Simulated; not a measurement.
BaPbO₃: field gradients at two levels of theory

Cell: an entry of the Crystallography Open Database (COD) whose atoms were relaxed with PBE, the cell held.

```cif
data_BaPbO3
_symmetry_space_group_name_H-M 'Imma'
_symmetry_Int_Tables_number 74
_cell_length_a 6.0070
_cell_length_b 8.4760
_cell_length_c 6.0630
_cell_angle_alpha 90.000
_cell_angle_beta 90.000
_cell_angle_gamma 90.000
loop_
_atom_site_label
_atom_site_type_symbol
_atom_site_symmetry_multiplicity
_atom_site_Wyckoff_symbol
_atom_site_fract_x
_atom_site_fract_y
_atom_site_fract_z
Ba Ba 4 e 0.5000 0.7500 0.4938
Pb Pb 4 b 0.0000 0.0000 0.5000
O5 O 8 g 0.2500 0.9574 0.2500
O9 O 4 e 0.0000 0.2500 0.4253
```

One atom of each set is listed; the run and its k-mesh use a cell of 10 atoms with edges of 6.01, 6.01, 6.01 Å.

First run. All values are calculated (DFT, PBE, plane waves and PAW, scalar-relativistic, 420 eV cutoff, Γ-centred 7×7×7 k-points, Fermi–Dirac smearing 0.02 eV), not measured.

| site | V_zz (10²¹ V/m²) | η |
| --- | --- | --- |
| Ba | -6.86 | 0.65 |
| Pb | -2.43 | 0.31 |
| O5 | 12.27 | 0.11 |
| O9 | 12.04 | 0.10 |

Second run. The same atoms and settings, except that the functional is LDA.

Q: What does the second run give?

A: 

```tsv
site	V_zz	η	change of V_zz
Ba	-6.93	0.63	-0.07
Pb	-2.45	0.27	-0.02
O5	12.15	0.12	-0.12
O9	11.90	0.10	-0.14
```

The largest change of V_zz is on O9, from 12.04 to 11.90. In per cent, |V_zz| changes by +1 on Ba, +1 on Pb, -1 on O (all sites that start above 0.5).

Spin–orbit coupling is left out, which by the program's warning shifts gradients at and beside heavy atoms such as Pb by some per cent, and by up to a factor of two. With a gap of 0.3 eV on this mesh, the gradients can still move by some per cent as the k-mesh gets denser.
For the first run: At this cell the PBE pressure is 7 GPa, so with PBE the cell would grow if it were relaxed.

Of two timed runs behind this (inputs of 10 atoms), the shorter took 5.8 s of wall time and the longer 16 s, on 4 threads of Intel Xeon 6975P-C (Granite Rapids). Launch command: `dft run input.yaml --threads 4 --pin off --max-ram 10240MiB --backend cpu --events-out ev --progress --plain --runs-dir out`. The hosts were shared, and the program was a development build.
